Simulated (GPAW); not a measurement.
# NbW (Cmmm) in GPAW: equation of state

How stiff is NbW in PBE, and what volume does it want? The cell is scaled to several volumes.

Program: GPAW 26.7.0. These are calculated values, not measurements. Logs are shortened: lines on timing, memory, paths and dates and some standing lists are left out, and cuts for length are marked. The log counts tension as positive stress, the text compression.

## 1. Starting point

Symmetry: Cmmm, No. 65, orthorhombic system. The conventional cell has a = 3.235 Å, b = 4.547 Å, c = 4.598 Å, α = 90.00°, β = 90.00°, γ = 90.00°. Around W (site symmetry mmm) lie 4 W at 2.79 Å and 4 Nb at 2.81 Å. Nb (site symmetry mmm) is surrounded by 4 Nb at 2.79 Å and 4 W at 2.81 Å.

The cell comes from a database or a generator and needn't be the stable form of this composition.

## 2. Equation of state, PBE

run.py

```python
from ase import Atoms
from ase.eos import EquationOfState
from ase.io import Trajectory
from ase.units import GPa
from gpaw import GPAW, PW

atoms = Atoms(['W', 'Nb'],
              cell=[[1.61742925, -2.2736268592, 0.0],
                    [1.61742925, 2.2736268592, 0.0],
                    [0.0, 0.0, 4.5984946638]],
              scaled_positions=[[0.5, 0.5, 0.5],
                                [0.0, 0.0, 0.0]],
              pbc=True)

traj = Trajectory('eos.traj', 'w')
volumes, energies = [], []
for x in [0.94, 0.96, 0.98, 1.0, 1.02, 1.04, 1.06]:
    a = atoms.copy()
    a.set_cell(atoms.cell * x**(1 / 3), scale_atoms=True)
    calc = GPAW(mode=PW(600),
                xc='PBE',
                kpts={'size': (10, 10, 6), 'gamma': True},
                occupations={'name': 'fermi-dirac', 'width': 0.05},
                nbands=26,
                convergence={'density': 1e-05, 'energy': 1e-05},
                maxiter=150,
                txt=f'eos-{x:.2f}.txt')
    a.calc = calc
    energies.append(a.get_potential_energy(force_consistent=True))
    volumes.append(a.get_volume())
    p = -a.get_stress()[:3].mean() / GPa
    calc.write(f'eos-{x:.2f}.gpw')
    traj.write(a)
    print(f'{x:.2f} {volumes[-1]:10.4f} A^3 {energies[-1]:14.6f} eV {p:9.3f} GPa', flush=True)

v0, e0, B = EquationOfState(volumes, energies, eos='birchmurnaghan').fit()
print(f'V0 = {v0:.4f} A^3, E0 = {e0:.6f} eV, B0 = {B / GPa:.2f} GPa')
```

Potentials or basis: GPAW PAW data sets (gpaw-data 1.2.1), pw.

Launch:

```bash
$ OMP_NUM_THREADS=1 python run.py
```

The log of the run:

```text
__  _  _
 | _ |_)|_||  |
 |__||  | ||/\| - 26.7.0

Input parameters:
  mode=PW(ecut=600.0),
  convergence={'density': 1e-05, 'energy': 1e-05},
  kpts=MonkhorstPack(size=(10, 10, 6), gamma=True),
  maxiter=150,
  nbands=26,
  occupations=Occupations(name='fermi-dirac', width=0.05),
  xc=XC(name='PBE')

Diagonalizing LCAO Hamiltonian
Converting LCAO to pw mode

           W

       Nb

Atoms  # Å, Bohr magnetons
|   | symbol |        x |        y |        z |    initial magnetic moments |
|---|--------|----------|----------|----------|-----------------------------|
| 0 |      W | 1.584411 | 0.000000 | 2.252311 | ( 0.0000,  0.0000,  0.0000) |
| 1 |     Nb | 0.000000 | 0.000000 | 0.000000 | ( 0.0000,  0.0000,  0.0000) |

Unit cell  # Å
| periodic |        x |         y |        z |  lengths |     angles |
|----------|----------|-----------|----------|----------|------------|
|      yes | 1.584411 | -2.227213 | 0.000000 | 2.733283 |  90.000000 |
|      yes | 1.584411 |  2.227213 | 0.000000 | 2.733283 |  90.000000 |
|      yes | 0.000000 |  0.000000 | 4.504621 | 4.504621 | 109.144873 |

Number of symmetries: 8
Symmetry operations  # r_c * U_cc + t_c -> r_c
|   | kind |            matrix            |
|---|------|------------------------------|
| 0 |  E   |  1, 0, 0,  0, 1, 0,  0, 0, 1 |
| 1 |  σ   |  1, 0, 0,  0, 1, 0,  0, 0,-1 |
| 2 |  σ   |  0, 1, 0,  1, 0, 0,  0, 0, 1 |
| 3 |  C2  |  0, 1, 0,  1, 0, 0,  0, 0,-1 |
| 4 |  σ   |  0,-1, 0, -1, 0, 0,  0, 0, 1 |
| 5 |  C2  |  0,-1, 0, -1, 0, 0,  0, 0,-1 |
| 6 |  C2  | -1, 0, 0,  0,-1, 0,  0, 0, 1 |
| 7 |  i   | -1, 0, 0,  0,-1, 0,  0, 0,-1 |

BZ-sampling:
  Number of BZ points: 600
  Number of IBZ points: 124

  Monkhorst-Pack size: [10, 10, 6]
  Monkhorst-Pack shift: [0.05, 0.05, 0.08333333333333333]

K-points  # in reciprocal-cell coordinates
|     |                                coordinates |     weight |
|-----|--------------------------------------------|------------|
|   0 | (  0.00000000,   0.00000000,   0.00000000) | 0.00166667 |
|   1 | (  0.00000000,   0.00000000,   0.16666667) | 0.00333333 |
|   2 | (  0.00000000,   0.00000000,   0.33333333) | 0.00333333 |
|   3 | (  0.00000000,   0.00000000,   0.50000000) | 0.00166667 |
|   4 | (  0.10000000,  -0.10000000,   0.00000000) | 0.00333333 |
|   5 | (  0.10000000,  -0.10000000,   0.16666667) | 0.00666667 |
|   6 | (  0.10000000,  -0.10000000,   0.33333333) | 0.00666667 |
|   7 | (  0.10000000,  -0.10000000,   0.50000000) | 0.00333333 |
|   8 | (  0.10000000,   0.00000000,   0.00000000) | 0.00666667 |
|   9 | (  0.10000000,   0.00000000,   0.16666667) | 0.01333333 |
| ... |                                            |            |
| 123 | (  0.50000000,   0.50000000,   0.50000000) | 0.00166667 |

Plane wave coefficients: 1079
Cutoff: 600.0 eV

Spin-components: 1 (collinear spins)
Bands:           26
Projectors:      12
Spin-degeneracy: 2
Datatype:        complex128

Parallelization:
  kpt:    1
  domain: 1
  band:   1

Density:
  Valence electrons: 27.0
  Components: 1
  Grid points: [16 16 27]
  Charge: 0.0  # |e|

Potential:
  Grid points: [16 16 27]

species:
  W:
    name:    Tungsten
    Z:       74.0
    valence: 14
    core:    60
    charge:  0.0  # [|e|]
    compensation charges:
      type: gauss
      rc: 0.40  # [Å]
      lmax: 2
    cutoffs:
      filter: 2.36  # [Å]
      core: 3.02  # [Å]
    projectors
    | kind |    occ | energy [eV] | rcut [Å] |
    |------|--------|-------------|----------|
    |   5s |  2.000 |     -78.830 |    1.344 |
    |   6s |  2.000 |      -5.697 |    1.344 |
    |   5p |  6.000 |     -43.233 |    1.355 |
    |   6p |  0.000 |      -1.367 |    1.355 |
    |   5d |  4.000 |      -4.494 |    1.228 |
    |    d |        |      22.717 |    1.228 |

    Using partial waves for W as LCAO basis

  Nb:
    name:    Niobium
    Z:       41.0
    valence: 13
    core:    28
    charge:  0.0  # [|e|]
    compensation charges:
      type: gauss
      rc: 0.40  # [Å]
      lmax: 2
    cutoffs:
      filter: 2.35  # [Å]
      core: 1.51  # [Å]
    projectors
    | kind |    occ | energy [eV] | rcut [Å] |
    |------|--------|-------------|----------|
    |   4s |  2.000 |     -58.361 |    1.323 |
    |   5s |  1.000 |      -3.980 |    1.323 |
    |   4p |  6.000 |     -34.526 |    1.323 |
    |   5p |  0.000 |      -1.111 |    1.323 |
    |   4d |  4.000 |      -3.041 |    1.244 |
    |    d |        |      24.171 |    1.244 |

    Using partial waves for Nb as LCAO basis

Reference energy: -542677.819444  # eV

eigensolver:
  PPCG
  Converge bands: occupied
  niter=2

density mixing:
  MSR1-Mixer
  Pratt-step length: 0.05
  Maximum mixing coefficient: 0.75
  Old densities: 10
  SVD Regularization: 0.005
  Good broyden scale: 1.0
  Trust region scale: 1.0
  Backstep threshold: 4.0
  History deletion threshold: 6.0
  Fourier metric: weight=20.0, sigma=0.015

occupation numbers:
  Fermi-Dirac:
    width: 0.0500  # eV

poisson solver:
  ecut: 4800.0  # eV

xc functional:
  name: PBE with 2 nearest neighbor stencil

convergence criteria:
- Maximum integral of absolute [dens]ity change: 1e-05 electrons / valence electron
- Maximum [total energy] change in last 3 cyles: 1e-05 eV / valence electron
- Maximum integral of absolute [eigenst]ate change: 4e-08 eV^2 / valence electron
maximum number of iterations: 150

SCF iterations
|iter     | |      energy | eigst |  dens |
|---------|-|-------------|-------|-------|
|iter:   1| |  -22.890673 | +0.02 |       |
|iter:   2| |  -22.627729 | -2.48 | -1.13 |
|iter:   3| |  -22.057674 | -1.89 | -1.18 |
|iter:   4| |  -21.930279 | -2.27 | -1.49 |
|iter:   5| |  -21.933249 | -4.03 | -2.06 |
|iter:   6| |  -21.934118 | -4.38 | -2.30 |
|iter:   7| |  -21.934118 | -6.42 | -3.58 |
|iter:   8| |  -21.934119c| -7.26 | -3.96 |
|iter:   9| |  -21.934119c| -7.86c| -4.81 |
|iter:  10| |  -21.934119c| -8.50c| -5.40c|

Converged in 10 steps
Energy contributions relative to reference atoms: (reference = -542677.819444)

Energy contributions:
  Kinetic:          16.677741
  Coulomb:         -20.543637
  Zero:             -0.083656
  External:          0.000000
  Xc:              -17.978642
  Entropy:          -0.011847
  Spinorbit:         0.000000
  ----------------------------
  Free energy:     -21.940043
  Extrapolated:    -21.934119

dipole moment: (-11.583898, 0.000000, -16.467024)  # |e|*Ang

Fermi level: 13.570
Eigenvalues  # (at kpt = [0.000, 0.000, 0.000])
| band index |      eig [eV] | occ [0-2] |
|------------|---------------|-----------|
|          0 |       -59.576 |     2.000 |
|        ... |               |           |
|          6 |       -16.061 |     2.000 |
|          7 |       -15.786 |     2.000 |
|          8 |         5.778 |     2.000 |
|          9 |         8.862 |     2.000 |
|         10 |        10.990 |     2.000 |
|         11 |        13.413 |     1.917 |
[... 8 lines left out ...]
|         20 |        25.851 |     0.000 |
|         21 |        26.439 |     0.000 |
|        ... |               |           |
|         25 |        36.748 |     0.000 |

No gap
No difference between direct/indirect transitions

Stress tensor  # eV/Ang^3
|         x |         y |         z |
|-----------|-----------|-----------|
| -0.098757 |  0.000000 |  0.000000 |
|  0.000000 | -0.105039 |  0.000000 |
|  0.000000 |  0.000000 | -0.099383 |

# Writing to eos-0.94.gpw (mode='')
```

Run time: 15 min. Hardware: 1 thread of Intel Xeon at 2.50GHz (Skylake/Cascade Lake), shared host; peak memory 0.36 GiB.

What came out:

```
Equilibrium volume                        : 16.90 Å³/atom
Bulk modulus at fixed shape and positions : 233 GPa
Pressure derivative of the bulk modulus   : 4.1
```

Energy against volume, from the lowest point:
```
volume (Å³/atom)  energy (meV/atom)
          15.896              48.40
          16.234              20.58
          16.572               4.84
          16.911               0.00
          17.249               5.00
          17.587              18.88
          17.925              40.74
```

Caveat: the cell was scaled at fixed shape and fractional positions, which overstates the stiffness of a crystal with free parameters, most of all of layers and chains. The run has no spin-orbit coupling, so splittings on W are missing.
